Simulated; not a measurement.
**GeSe2 under changes of volume**

One of the cells (28.111 Å³/atom); the others are scaled copies at fixed shape and fractional positions:

```
Se Ge
1.0
    -2.96832    2.96832    4.78565
     2.96832   -2.96832    4.78565
     2.96832    2.96832   -4.78565
Se Ge
4 2
Direct
  0.11296 0.12500 0.48796
  0.87500 0.36296 0.98796
  0.37500 0.88704 0.01204
  0.63704 0.62500 0.51204
  0.00000 0.00000 0.00000
  0.75000 0.25000 0.50000
```

The cell comes from a database or a generator and needn't be the stable form of this composition.

| Quantity | Value |
| --- | --- |
| Program | unnamed code |
| Functional | PBE |
| Potentials or basis | all-electron LAPW, scalar-relativistic |
| Cutoff | 335 eV (chosen from the basis error) |
| Basis error allowed | 0.001 eV/atom |
| k mesh | 6 × 6 × 6 |
| Occupations | fermi-dirac, width 0.05 eV |
| Spin | no spin polarisation |

```tsv
volume (Å³/atom)	energy over the lowest point (meV/atom)	pressure (GPa)	gap on the mesh (eV)	largest force (eV/Å)
26.424	49.01	6.2	1.80	0.919
26.986	30.07	4.7	1.76	0.693
27.548	16.19	3.3	1.71	0.484
28.111	?	?	?	?
28.673	1.59	1.0	1.62	0.113
29.235	0.00	0.0	1.58	0.052
29.797	1.67	-0.9	1.53	0.205
```

Task: What does the run at 28.111 Å³/atom give?

Result: Energy over the lowest point 6.85 meV/atom; pressure 2.1 GPa; gap on the mesh 1.67 eV; largest force 0.291 eV/Å.

Worked out: A Birch-Murnaghan fit of order 3 (a polynomial in V^(-2/3)) to the other rows has its minimum at 29.22 Å³/atom with B0 = V·E''(V) = 49 GPa and B' = 4.6 at fixed shape and positions, which overstates the stiffness. It gives 6.85 meV/atom at 28.111 Å³/atom, against the run's 6.85, and -dE/dV = 2.1 GPa, against 2.1. A straight line through the other rows of the gap, of slope -2.25 eV per unit of ln V, gives 1.66 eV, against the run's 1.67.

Energies are extrapolated to zero smearing.

A mesh can miss the band edges. Spin-orbit coupling on Ge, Se is left out.

Time and hardware: 7 timed runs behind this (PBE single point; inputs of 6 atoms) took 89 to 99 s of wall time each (median 95 s), on 4 threads of Arm Neoverse V1. Launch command: `dft run input.yaml --threads 4 --pin off --max-ram 12288MiB --backend cpu --events-out ev --progress --plain --runs-dir out`. The hosts were shared with other jobs. The program was a development build.
